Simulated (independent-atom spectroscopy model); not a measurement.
# Photoelectron survey of HfAs

Material: HfAs, density 10.688 g/cm³ (from a DFT-relaxed cell). Simulated survey. Each area is atoms × Dirac-Hartree-Slater cross section × dipole angular factor (unpolarised light) × TPP-2M mean free path, with flat transmission and tabulated elemental binding energies, so there are no chemical shifts. The TPP-2M gap parameter is set to 0, which shortens the paths if the solid is an insulator. At this photon energy non-dipole terms are ignored and TPP-2M is extrapolated. Listed are full shells bound by more than 14 eV, with kinetic energy above 150 eV and area above 1 % of the strongest (a doublet is listed only if both partners pass the cuts on binding and kinetic energy, and then whole if its stronger partner passes 1 %); Auger lines and the 2s levels of N, O and F are left out, and shallow levels are bands in real solids.

Input settings:

```yaml
task: "xps"
elements: ["Hf", "As"]
counts: [1, 1]
density: 10.688   # g/cm^3
photon_energy: 2984.3   # eV
source_analyser_angle: 90   # deg
valence_electrons: 9
tpp_gap_parameter: 0.0   # eV
```

Conditions: photon energy 2984.3 eV, 90° between source and analyser.

```csv
binding energy (eV),assignment,relative intensity
14.2,Hf 4f7/2,5.4
15.9,Hf 4f5/2,4.3
29.9,Hf 5p3/2,3.5
38.0,Hf 5p1/2,1.8
41.7,As 3d,2.2
64.2,Hf 5s,1.9
141.2,As 3p3/2,7.5
146.2,As 3p1/2,4.0
204.7,As 3s,6.1
211.5,Hf 4d5/2,27.9
220.0,Hf 4d3/2,20.2
380.7,Hf 4p3/2,23.2
438.2,Hf 4p1/2,11.2
538.0,Hf 4s,9.3
1323.6,As 2p3/2,42.9
1359.1,As 2p1/2,22.3
1527.0,As 2s,21.8
1662.0,Hf 3d5/2,100.0
1716.0,Hf 3d3/2,68.5
2107.0,Hf 3p3/2,40.0
2365.0,Hf 3p1/2,13.6
2601.0,Hf 3s,7.6
```
